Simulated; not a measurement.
**Na3PS4: the band gap up the ladder of functionals**

The task here is to estimate one member of a computed series from the others.

Code: an electronic-structure code. PAW datasets, plane waves. Calculated at 0 K for a non-magnetic cell.

## Starting point

The cell was relaxed beforehand with r2SCAN.

It is cubic, I-43m (No. 217); a = 6.972 Å in the conventional setting, 21.18 Å³ an atom. Around Na lie 4 S at 2.85 Å; around P lie 4 S at 2.06 Å; around S lie 1 P at 2.06 Å and 3 Na at 2.85 Å.

The structure in full:

```cif
data_structure
_symmetry_space_group_name_H-M 'P 1'
_symmetry_Int_Tables_number 1
_cell_length_a 6.0382
_cell_length_b 6.0382
_cell_length_c 6.0382
_cell_angle_alpha 109.471
_cell_angle_beta 109.471
_cell_angle_gamma 109.471
_cell_volume 169.48
loop_
_atom_site_label
_atom_site_type_symbol
_atom_site_fract_x
_atom_site_fract_y
_atom_site_fract_z
_atom_site_occupancy
Na1 Na 0.00000 0.50000 0.50000 1
Na2 Na 0.50000 0.50000 0.00000 1
Na3 Na 0.50000 0.00000 0.50000 1
P1 P 0.00000 0.00000 0.00000 1
S1 S 0.34124 0.00000 0.00000 1
S2 S 0.65876 0.65876 0.65876 1
S3 S 0.00000 0.00000 0.34124 1
S4 S 0.00000 0.34124 0.00000 1
```

The first run:

input.yaml reads:

```yaml
crystal:
  lattice:
    - [-3.4861704941, 3.4861704941, 3.4861704941]
    - [3.4861704941, -3.4861704941, 3.4861704941]
    - [3.4861704941, 3.4861704941, -3.4861704941]
  atoms:
    - { symbol: Na, position: [0.0, 0.5, 0.5] }
    - { symbol: Na, position: [0.5, 0.5, 0.0] }
    - { symbol: Na, position: [0.5, 0.0, 0.5] }
    - { symbol: P, position: [0.0, 0.0, 0.0] }
    - { symbol: S, position: [0.3412418133, 0.0, 0.0] }
    - { symbol: S, position: [0.6587581867, 0.6587581867, 0.6587581867] }
    - { symbol: S, position: [0.0, 0.0, 0.3412418133] }
    - { symbol: S, position: [0.0, 0.3412418133, 0.0] }
kpoints:
  mp_grid: { grid: [6, 6, 6] }
  band_path:
    path:
      - [[0.0, 0.0, 0.0], [0.5, -0.5, 0.5], [5.184386011834e-18, -5.184386011834e-18, 0.5], [0.0, 0.0, 0.0], [0.25, 0.25, 0.25], [0.5, -0.5, 0.5]]
      - [[0.25, 0.25, 0.25], [5.184386011834e-18, -5.184386011834e-18, 0.5]]
    npoints: 10
hamiltonian:
  xc: pbe
scf:
  occupations: { method: fermi_dirac, width: 0.02 }
  n_extra_bands: 6
output:
  forces: true
  stress: true
  eigenvalues: true
  write_density: true
  write_potential: true
  elf: true
  volumetric_format: npy
```

Started as:

```bash
dft run input.yaml --threads 4 --pin off --max-ram 5529MiB --backend cpu --events-out ev --progress --plain --runs-dir out
```

Among the steps run: PBE band path; r2SCAN; HSE06 at the same geometry; PBE0.

One of the session's tables, all rows but one given; the rest of the session is left out.

```
 level  gap (eV)
   PBE         ?
r2SCAN      2.69
 HSE06      3.39
  PBE0      4.11
```

Estimate the missing values for PBE.

**Answer.** gap (eV): 2.29. In the column «gap (eV)» it is the lowest.

Meshes: PBE 6×6×6, r2SCAN 6×6×6, HSE06 4×4×4, PBE0 4×4×4

The gap runs from 2.29 eV (PBE) to 4.11 eV (PBE0). Against HSE06, PBE is short by 1.10 eV, at 68 % of it, and r2SCAN 79 %. PBE0 lies 0.73 eV above HSE06, which differs from it by screening the long-range exchange.

Limits of these values: Warnings in the runs' records: stress exchange threshold loose, stress scf threshold loose.

Wall-clock times with 8 atoms in the input: r2SCAN single point, 4.9 s; PBE band structure, 5.1 s; PBE0 single point, 40 s; HSE06 single point, 40 s. They ran on 4 threads of Arm Neoverse V2. This isn't a like-for-like benchmark. The hosts were shared, and the program was a development build.
